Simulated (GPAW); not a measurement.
Something may be wrong with this GPAW 26.7.0 calculation of SnS2 (Berndtite-2T).

The input run.py:

```python
import json
import numpy as np
import spglib
from ase import Atoms
from ase.constraints import FixSymmetry
from ase.filters import FrechetCellFilter
from ase.io import write
from ase.optimize import BFGS
from ase.stress import full_3x3_to_voigt_6_stress, voigt_6_to_full_3x3_strain, voigt_6_to_full_3x3_stress
from ase.units import GPa
from gpaw import GPAW, PW

atoms = Atoms(['Sn', 'S', 'S'],
              cell=[[3.639, 0.0, 0.0],
                    [-1.8195, 3.1514664444, 0.0],
                    [0.0, 0.0, 5.868]],
              scaled_positions=[[0.0, 0.0, 0.0],
                                [0.6666666667, 0.3333333333, 0.75],
                                [0.3333333333, 0.6666666667, 0.25]],
              pbc=True)

calc = GPAW(mode=PW(600),
            xc='PBE',
            kpts={'size': (4, 4, 3), 'gamma': True},
            occupations={'name': 'fermi-dirac', 'width': 0.05},
            nbands=12,
            convergence={'density': 1e-06, 'eigenstates': 1e-09},
            maxiter=60,
            txt='gpaw.txt')
atoms.calc = calc
atoms.set_constraint(FixSymmetry(atoms))
BFGS(FrechetCellFilter(atoms), trajectory='relax.traj', logfile='-').run(fmax=0.005, steps=40)
atoms.set_constraint()
energy = atoms.get_potential_energy()
forces = atoms.get_forces()
stress = atoms.get_stress()
calc.write('gs.gpw')
write('result.traj', atoms)
print('Cell:', atoms.cell.cellpar().round(4))
print(atoms.get_scaled_positions().round(5))

gpts = tuple(int(n) for n in calc.get_number_of_grid_points())
cell = atoms.cell[:].T
dataset = spglib.get_symmetry((atoms.cell[:], atoms.get_scaled_positions(), atoms.numbers), symprec=1e-4)
rotations = [cell @ w @ np.linalg.inv(cell) for w in dataset['rotations']]
strains, clamped, relaxed = [], [], []
for v in [0, 2, 3]:
    for e in (-0.01, 0.01):
        voigt = np.zeros(6)
        voigt[v] = e
        F = voigt_6_to_full_3x3_strain(voigt)
        a = atoms.copy()
        a.set_cell(atoms.cell[:] @ F, scale_atoms=True)
        c = GPAW(mode=PW(600),
                 xc='PBE',
                 kpts={'size': (4, 4, 3), 'gamma': True},
                 occupations={'name': 'fermi-dirac', 'width': 0.05},
                 nbands=12,
                 convergence={'density': 1e-06, 'eigenstates': 1e-09},
                 maxiter=60,
                 gpts=gpts,
                 txt=f'strain-{v}{e:+.3f}.txt')
        a.calc = c
        s0 = s1 = a.get_stress() - stress
        BFGS(a, logfile=None).run(fmax=0.003, steps=25)
        s1 = a.get_stress() - stress
        print(v, e, 'clamped', (s0 / GPa).round(3), 'relaxed', (s1 / GPa).round(3), flush=True)
        for R in rotations:  # images under the point group
            eps = R @ (F - np.eye(3)) @ R.T
            strains.append(full_3x3_to_voigt_6_stress(eps) * [1, 1, 1, 2, 2, 2])
            for s, rows in ((s0, clamped), (s1, relaxed)):
                rows.append(full_3x3_to_voigt_6_stress(R @ voigt_6_to_full_3x3_stress(s) @ R.T))

C0, C = (np.linalg.lstsq(np.array(strains), np.array(s), rcond=None)[0].T / GPa for s in (clamped, relaxed))
print('Clamped-ion Cij (GPa):')
print(C0.round(1))
print('Relaxed-ion Cij (GPa):')
print(C.round(1))
json.dump({'clamped': C0.tolist(), 'relaxed': C.tolist()}, open('elastic.json', 'w'))
```

Potentials or basis: GPAW PAW data sets (gpaw-data 1.2.1), pw.

The run is started by

```sh
$ OMP_NUM_THREADS=1 python run.py
```

gpaw.txt:

```text
__  _  _
 | _ |_)|_||  |
 |__||  | ||/\| - 26.7.0

Input parameters:
  mode=PW(ecut=600.0),
  convergence={'density': 1e-06, 'eigenstates': 1e-09},
  kpts=MonkhorstPack(size=(4, 4, 3), gamma=True),
  maxiter=60,
  nbands=12,
  occupations=Occupations(name='fermi-dirac', width=0.05),
  xc=XC(name='PBE')
```

On the terminal:

```text
Traceback (most recent call last):
[... 19 lines left out ...]
  File "new/builder.py", line 564, in calculate_number_of_bands
ValueError: Too few bands!  Electrons: 26.0, bands: 12
```

Q: How did it end, and where is the flaw?

A: The input was rejected before any iteration. The input holds a flaw that was put in on purpose: fewer bands than the electrons need (nbands = 12).

Cost: the PBE elastic-constant run behind this (3 atoms in its input) lasted 1 s of wall time on one thread of Arm Neoverse V1. The host was shared, so the time is rough.
